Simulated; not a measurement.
# NaCoO2 (R-3m): a series of runs

One crystal, NaCoO2, is run at these levels: PBEsol; tasks: relaxation of cell and atoms.

Everything below comes from runs of the program. Logs are shortened: lines on timing, memory, paths and dates and some standing lists are left out, and cuts for length are marked.

## (1) The structure

Symmetry: R-3m, No. 166, trigonal system. The conventional cell has a = 2.881 Å, b = 2.881 Å, c = 15.440 Å, α = 90.00°, β = 90.00°, γ = 120.00°. Co (site symmetry -3m) has 6 O at 1.93 Å as nearest neighbours. Na (site symmetry -3m) is surrounded by 6 O at 2.30 Å. Around O (site symmetry 3m) lie 3 Co at 1.93 Å.

The cell is a database's computed one.

## (2) Relaxation of cell and atoms, PBEsol, collinear spin, ferromagnetic start

Input file input.yaml:

```yaml
crystal:
  lattice:
    - [1.4406845822, 0.8317796313, 5.146655142]
    - [-1.4406845822, 0.8317796313, 5.146655142]
    - [0.0, -1.6635592627, 5.146655142]
  atoms:
    - { symbol: Co, position: [0.5, 0.5, 0.5], spin: 2.0 }
    - { symbol: Na, position: [0.0, 0.0, 0.0] }
    - { symbol: O, position: [0.76940706, 0.76940706, 0.76940706] }
    - { symbol: O, position: [0.23059294, 0.23059294, 0.23059294] }
kpoints:
  mp_grid: { grid: [11, 11, 11] }
scf:
  occupations: { method: fermi_dirac, width: 0.05 }
hamiltonian:
  xc: pbesol
  pseudopotentials: { kind: all_electron, lapw: { basis_error: 0.002 } }
magnetization:
  spin_polarized: true
output:
  forces: true
  stress: true
relax:
  f_tol: 0.01
  max_steps: 60
  cell: {}
```

Potentials or basis: all-electron LAPW, scalar-relativistic.

The run is started by

```sh
$ dft run input.yaml --threads 4 --pin off --max-ram 12288MiB --backend cpu --events-out ev --progress --plain --runs-dir out
```

Output:

```text
Warning: RAYON_NUM_THREADS=4 ignored (pool sized by the plan → 4); use --threads N
The last accepted step is kept in <dir> (removed where the run ends without a failure and the disk answers)
LAPW: plane waves up to 10.711 Å⁻¹, error target 2.0e-3 eV per atom; small_component_spin mean_spin; O in spheres of 0.842 Å, 8 of its electrons in bands, Dirac shells []; Na in spheres of 1.035 Å, 9 of its electrons in bands, Dirac shells []; Co in spheres of 1.035 Å, 17 of its electrons in bands, Dirac shells [] (how accurate: hamiltonian.pseudopotentials.lapw.basis_error, Limitations)
Engine: dft, aarch64-unknown-linux-gnu
Pseudopotentials: kind: all_electron
Pseudopotential: Co, LAPW, valence charge 17, lapw/all_electron/scalar/gaussian/Co, Koelling and Harmon's equation, gaussian nucleus
Pseudopotential: Na, LAPW, valence charge 9, lapw/all_electron/scalar/gaussian/Na, Koelling and Harmon's equation, gaussian nucleus
Pseudopotential: O, LAPW, valence charge 8, lapw/all_electron/scalar/gaussian/O, Koelling and Harmon's equation, gaussian nucleus
Functional definition: PBEsol
  exchange = pbesol_x
  correlation = pbesol_c
Crystal: 4 atoms, lattice volume = 37.004 Å³
Basis set: ecut = 437.09241709329035 eV, 773 PW (Γ), FFT grids on a1−a3, a2−a3, a3, exchange–correlation at level 2
Bands: 27, of which v1, the nominal top of the filled ones, is band 21 counted from 1 (20 counted from 0)
Symmetry: 12 space group operations
Space group: R-3m (ITA 166), of the structure as read, at distance tolerance 3.3e-5 Å
Magnetic group: BNS 166.97 (UNI 1327), of the structure as read, at distance tolerance 3.3e-5 Å
k-points: 146 of 1331
Non-local potential: Co, projectors of the file, none
Non-local potential: Na, projectors of the file, none
Non-local potential: O, projectors of the file, none
Initial density: superposition of atomic densities (chi_scale 0.1, normalization cell, long waves kept (reshape's long-wave potential 0.16 eV rms))
Starting moments: Σ|m| = 2 μB on 1 of 4 sites
Initial wavefunctions: plane waves of lowest kinetic energy (no species holds an atomic orbital)
Functional: x = pbesol(κ = 0.804, μ = 0.12345679012345678), c = pbesol(β = 0.046)
iter 1 solved again at ethr=9.18e-3 eV; its pass at ethr=1.00e-1 eV (dr2=3.86e0 eV) is discarded
SCF iter   1: F=—  HF=-46378.286719 eV  |F-HF|=—  |Δ(HF+E_count)|=         —  Δρ=5.46e-2 (↑5.46e-2 ↓4.54e-2)  dr2=3.86e0  dr2_m=1.75e-2  M=1.859 μB ∫|m|=1.861 μB  β_m=0.30  ethr=9.18e-3  ⟨swp⟩=2.0  Hψ=52736  notcnv=0
Mixer restart at iter 1: flushing history
preconditioner: auto → Kerker (q_TF=auto, 2.786 Å⁻¹)  [metal: Δε(μ)=0.002 eV  Ē_g=17.113 eV  σ=0.050 eV  W_gap=0.01  n_scr=16 (ndim 8)  ℏωp=32.3 eV  f_vac=0.000  D(μ)=9.51/eV (n_scr^D=196)]
spin=Collinear: Kerker preconditioning applied to the charge; magnetization (m = ρ↑ − ρ↓) channel mixes plain (no charge-response kernel on spin).
SCF iter   2: F=—  HF=-46377.302033 eV  |F-HF|=—  |Δ(HF+E_count)|=   9.85e-1  Δρ=2.69e-2 (↑2.69e-2 ↓2.60e-2)  dr2=9.15e-1  dr2_m=7.72e-2  M=1.469 μB ∫|m|=1.509 μB  β_m=0.35  ethr=9.18e-3  ⟨swp⟩=2.0  Hψ=23660  notcnv=0
SCF iter   3: F=—  HF=-46377.229729 eV  |F-HF|=—  |Δ(HF+E_count)|=   7.23e-2  Δρ=2.26e-2 (↑2.21e-2 ↓2.26e-2)  dr2=4.90e-1  dr2_m=9.19e-2  M=1.227 μB ∫|m|=1.312 μB  β_m=0.67  ethr=2.18e-3  ⟨swp⟩=2.0  Hψ=24234  notcnv=0
SCF iter   4: F=—  HF=-46377.337788 eV  |F-HF|=—  |Δ(HF+E_count)|=   1.08e-1  Δρ=2.54e-2 (↑1.61e-2 ↓2.54e-2)  dr2=2.31e-1  dr2_m=1.31e-1  M=0.686 μB ∫|m|=0.933 μB  β_m=0.29  ethr=1.17e-3  ⟨swp⟩=2.0  Hψ=24221  notcnv=0
SCF iter   5: F=-46377.819983 eV  HF=-46378.145216 eV  |F-HF|=3.25e-1  |Δ(HF+E_count)|=         —  Δρ=3.63e-2 (↑3.55e-2 ↓3.63e-2)  dr2=1.64e-1  dr2_m=4.16e-1  M=0.000 μB ∫|m|=0.120 μB  β_m=1.00  ethr=5.50e-4  ⟨swp⟩=2.0  Hψ=23920  notcnv=0
Mixer restart at iter 5: flushing history
SCF iter   6: F=—  HF=-46377.930907 eV  |F-HF|=—  |Δ(HF+E_count)|=   2.14e-1  Δρ=7.57e-3 (↑4.88e-3 ↓7.57e-3)  dr2=1.13e-1  dr2_m=9.48e-4  M=0.000 μB ∫|m|=0.033 μB  β_m=0.84  ethr=1.19e-4  ⟨swp⟩=3.0  Hψ=26407  notcnv=0
SCF iter   7: F=—  HF=-46377.970970 eV  |F-HF|=—  |Δ(HF+E_count)|=         —  Δρ=1.02e-2 (↑1.02e-2 ↓8.96e-3)  dr2=1.41e-1  dr2_m=1.71e-4  M=0.000 μB ∫|m|=0.013 μB  β_m=0.84  ethr=1.19e-4  ⟨swp⟩=3.0  Hψ=26921  notcnv=0
the basis was enlarged: its passes take 788.0 KiB over the memory plan, 4 of 4 planned eigensolver slots
SCF iter   8: F=—  HF=-46377.914042 eV  |F-HF|=—  |Δ(HF+E_count)|=   5.69e-2  Δρ=2.35e-3 (↑2.13e-3 ↓2.35e-3)  dr2=3.16e-2  dr2_m=6.98e-5  M=0.000 μB ∫|m|=0.009 μB  β_m=0.85  ethr=1.19e-4  ⟨swp⟩=3.0  Hψ=25111  notcnv=0
SCF iter   9: F=—  HF=-46377.908708 eV  |F-HF|=—  |Δ(HF+E_count)|=   5.33e-3  Δρ=1.43e-3 (↑1.40e-3 ↓1.43e-3)  dr2=8.56e-3  dr2_m=6.97e-6  M=0.000 μB ∫|m|=0.003 μB  β_m=0.71  ethr=7.52e-5  ⟨swp⟩=2.0  Hψ=23224  notcnv=0
[... 51 lines left out ...]
SCF iter   2: F=—  HF=-46377.914162 eV  |F-HF|=—  |Δ(HF+E_count)|=   2.72e-7  Δρ=7.59e-6 (↑7.59e-6 ↓7.59e-6)  dr2=2.15e-7  dr2_m=1.47e-18  M=0.000 μB ∫|m|=0.000 μB  β_m=0.40  ethr=3.36e-9  ⟨swp⟩=3.0  Hψ=24468  notcnv=0
iter 3 solved again at ethr=2.28e-11 eV; its pass at ethr=5.12e-10 eV (dr2=9.60e-9 eV) is discarded
SCF iter   3: F=—  HF=-46377.914162 eV  |F-HF|=—  |Δ(HF+E_count)|=   1.08e-7  Δρ=3.60e-6 (↑3.60e-6 ↓3.60e-6)  dr2=9.61e-9  dr2_m=6.99e-19  M=0.000 μB ∫|m|=0.000 μB  β_m=0.49  ethr=2.28e-11  ⟨swp⟩=2.0  Hψ=39794  notcnv=0
SCF iter   4: F=-46377.914162 eV  HF=-46377.914162 eV  |F-HF|=3.25e-8  |Δ(HF+E_count)|=   3.04e-8  Δρ=3.17e-6 (↑3.17e-6 ↓3.17e-6)  dr2=1.74e-8  dr2_m=1.16e-19  M=-0.000 μB ∫|m|=0.000 μB  ethr=2.28e-11  ⟨swp⟩=2.9  Hψ=22850  notcnv=0
the starting moments were not kept: the SCF closed with an absolute magnetisation of 5.3e-10 μB, where they sum to 2 μB in size (1 site). That is at most 0.1 of that sum. Measured as dr2_m measures the in/out step, that magnetisation stands 3.6e-20 eV from none, at or under the dr2_threshold of 1.0e-7 eV: it is no larger than a step whose dr2_m would equal this threshold.
SCF 4 converged in 4 iterations: F = -46377.914162 eV  dr2 = 1.74e-8
relax step   4: F+E_penalty+E_count = -46377.91416156 eV  Δ(F+E_penalty+E_count) = -7.357e-6 eV  max|allowed force component| = 4.257e-5 eV/Å  Δτ_max = 0.0004 Å  P = +0.006 GPa  Ω = 37.032 Å³  (4 SCF iters, accepted)
Basis set: ecut = 436.87375402045956 eV, 761 PW (Γ), FFT grids on a1−a3, a2−a3, a3, exchange–correlation at level 2
iter 1 solved again at ethr=2.00e-11 eV; its pass at ethr=1.00e-1 eV (dr2=8.39e-9 eV) is discarded
SCF iter   1: F=—  HF=-46377.914160 eV  |F-HF|=—  |Δ(HF+E_count)|=         —  Δρ=2.71e-6 (↑2.71e-6 ↓2.71e-6)  dr2=1.87e-9  dr2_m=1.70e-19  M=-0.000 μB ∫|m|=0.000 μB  β_m=0.65  ethr=2.00e-11  ⟨swp⟩=5.5  Hψ=57444  notcnv=0  reapply=202
preconditioner: auto → none  [insulator: Δε(μ)=0.861 eV  Ē_g=17.051 eV  σ=0.050 eV  W_gap=1.00  n_scr=16 (ndim 8)  ℏωp=32.3 eV  f_vac=0.070  D(μ)=0.00/eV (n_scr^D=0)  ε∞_Penn≈4.6]
SCF iter   2: F=—  HF=-46377.914160 eV  |F-HF|=—  |Δ(HF+E_count)|=   1.90e-7  Δρ=1.01e-6 (↑1.01e-6 ↓1.01e-6)  dr2=3.63e-10  dr2_m=3.40e-20  M=-0.000 μB ∫|m|=0.000 μB  β_m=0.65  ethr=9.86e-12 (applied; sched 4.44e-12)  ⟨swp⟩=3.0  Hψ=25404  notcnv=0
SCF iter   3: F=-46377.914160 eV  HF=-46377.914160 eV  |F-HF|=9.09e-10  |Δ(HF+E_count)|=   2.65e-8  Δρ=5.33e-7 (↑5.33e-7 ↓5.33e-7)  dr2=4.81e-10  dr2_m=8.79e-21  M=-0.000 μB ∫|m|=0.000 μB  ethr=8.87e-12 (applied; sched 1.00e-12)  ⟨swp⟩=2.9  Hψ=22922  notcnv=0
the starting moments were not kept: the SCF closed with an absolute magnetisation of 2.6e-10 μB, where they sum to 2 μB in size (1 site). That is at most 0.1 of that sum. Measured as dr2_m measures the in/out step, that magnetisation stands 4.9e-21 eV from none, at or under the dr2_threshold of 1.0e-7 eV: it is no larger than a step whose dr2_m would equal this threshold.
SCF 5 converged in 3 iterations: F = -46377.914160 eV  dr2 = 4.81e-10
relax step   5: F+E_penalty+E_count = -46377.91415994 eV  Δ(F+E_penalty+E_count) = +1.624e-6 eV  max|allowed force component| = 1.082e-5 eV/Å  Δτ_max = 0.0000 Å  P = +0.005 GPa  Ω = 37.032 Å³  stress off target by 7.15e-3 GPa  SCF on the basis re-selected at this cell (its energy is not comparable with the rows above)  (3 SCF iters)
basis re-selected at this cell: Δ(F+E_penalty+E_count) = +1.624e-6 eV, ΔP = -0.000 GPa vs the last step (what re-selecting the basis moved, after the strain that the cell walked since its last selection, with what the two solves' SCF thresholds leave and, on support functions, any second-order correction that the steps lacked; it is no measure of the basis error at this ecutwfc). This SCF's stress stands 7.15e-3 GPa from its target on what of the cell is left free (relax.cell.stress_tol is 5.00e-2 GPa) and its largest allowed force component is 1.08e-5 eV/Å (relax.f_tol is 1.00e-2 eV/Å): within both
SCF converged after 3 iterations
Magnetization: -0.0000 μB (21.0000 up, 21.0000 down)
Absolute magnetization: 0.0000 μB (∫|ρ↑−ρ↓|)
Spin contamination: 0.0000 ħ² per cell (⟨S²⟩ above its minimum at these occupations)
Per-site moments (μB) at R_I (Å): [(-1.3818279853694548e-11, 1.034867274821949), (2.566835632933362e-13, 1.034867274821949), (1.2390977133236447e-11, 0.8419033692255699), (1.2390977133236447e-11, 0.8419033692255699)]
Free energy (F): -46377.914160 eV
Harris-Foulkes:  -46377.914160 eV  (|F-HF|=9.09e-10)
Internal energy: -46377.914147 eV  (E = F + TS)
E sigma→0 (E₀):  -46377.914154 eV
Entropy (-TS):   -0.000012 eV (-0.003 meV/atom)
Fermi energy:    11.593464 eV
--- Per-component energies (eV) ---
  E_band       = -2468.550499
  E_kinetic    = 46929.870378
  E_xc         = -2423.778067
  E_electrostatic = -90884.006459  (all electrons and nuclei)
  E_smearing   = -0.000012  (= −TS)
  E_closure    = 0.000000  (closes the sum)
  E_atoms      = -46351.622102  (free atoms, spherical and without spin; not in F)
  Σ components = -46377.914160   (vs F -46377.914160, Δ=0.00e0)
  Basis errors (estimates in eV, not in F): energy 7.2e-4 per atom: plane waves 6.1e-4 (3.6e-4 summed), levels above the bands 1.1e-100, relativity 8.9e-8, radial functions 1.1e-4, core shells 2.8e-7; eigenvalues (radial functions only) 1.3e-5; not estimated: angular momenta, meshes, grids; target (lapw.basis_error) 2.0e-3; muffin-tin radii O 0.842 Å, Na 1.035 Å, Co 1.035 Å
--- Forces (eV/Å), atoms counted from 1 ---
  atom   1  Co    -0.00000000     0.00000000    -0.00000000
  atom   2  Na     0.00000000     0.00000000     0.00000000
  atom   3  O      0.00000000     0.00000000    -0.00001082
  atom   4  O     -0.00000000    -0.00000000     0.00001082
  max |Σ_I F_I| component: 1.16e-18 eV/Å
--- Stress (GPa, compression-positive) ---
        0.004182       0.000000      -0.000000
        0.000000       0.004182      -0.000000
       -0.000000      -0.000000       0.007148
  P = ⅓ Tr σ = 0.0052 GPa (0.052 kbar)
--- Relaxed structure (4 steps of the walk, 4 accepted, 1 SCFs on fresh bases) ---
  F+E_penalty+E_count = -46377.91415994 eV   max|allowed force component| = 1.082e-5 eV/Å   (the final SCF, on the basis selected at the relaxed cell)
  cell:  # Å, volume = 37.0322 Å³
    - [1.4447119625179157, 0.8341048404446044, 5.121843740147763]
    - [-1.4447119625179157, 0.8341048404446044, 5.121843740147763]
    - [5.2779886873769266e-34, -1.6682096809389684, 5.12184374013966]
  atoms:
    - { symbol: Co, position: [0.5, 0.5, 0.49999999999999994] }
    - { symbol: Na, position: [-2.6332689449968262e-20, -2.633268944996821e-20, -2.633268945015485e-20] }
    - { symbol: O, position: [0.7708820161532398, 0.7708820161532398, 0.7708820161532397] }
    - { symbol: O, position: [0.22911798384676038, 0.22911798384676038, 0.22911798384676033] }
```

Run time: 3.9 min. Hardware: 4 threads of Arm Neoverse N1, shared host; peak memory 1.3 GiB.

What came out:

```
Free energy                            : -46377.9142 eV
Relaxed volume                         : 9.26 Å³/atom
Relaxed cell                           : a = 5.387 Å, b = 5.387 Å, c = 5.387 Å, α = 31.11°, β = 31.11°, γ = 31.11°
Space group after relaxing (to 0.05 Å) : R-3m (No. 166)
Energy gained by relaxing              : 2.7 meV/atom
Ionic steps                            : 5
Pressure after relaxing                : 0.0 GPa
Band gap on the k mesh                 : 0.86 eV
Net moment                             : 0.00 μB per cell
Absolute moment                        : 0.00 μB per cell
```

The path:
```csv
step,energy change (eV),largest force (eV/Å),volume (Å³)
1,0.0000,0.4402,37.00
2,-0.0088,0.2073,37.03
3,-0.0110,0.0037,37.01
4,-0.0110,0.0000,37.03
5,-0.0110,0.0000,37.03
```

Final structure:
```
Co Na O
1.0
     1.44471    0.83410    5.12184
    -1.44471    0.83410    5.12184
     0.00000   -1.66821    5.12184
Co Na O
1 1 2
Cartesian
  0.0000 0.0000 7.6828
  0.0000 0.0000 0.0000
  0.0000 0.0000 11.8450
  0.0000 0.0000 3.5205
```

Caveat: the starting moments collapsed, and a magnetic state may lie lower; an odd mesh through Γ misses points on the zone boundary, where band edges often lie; the starting moments weren't kept. PBEsol gaps usually lie below the measured ones, often by a third to a half.

(Continued in part 2 of 2.)
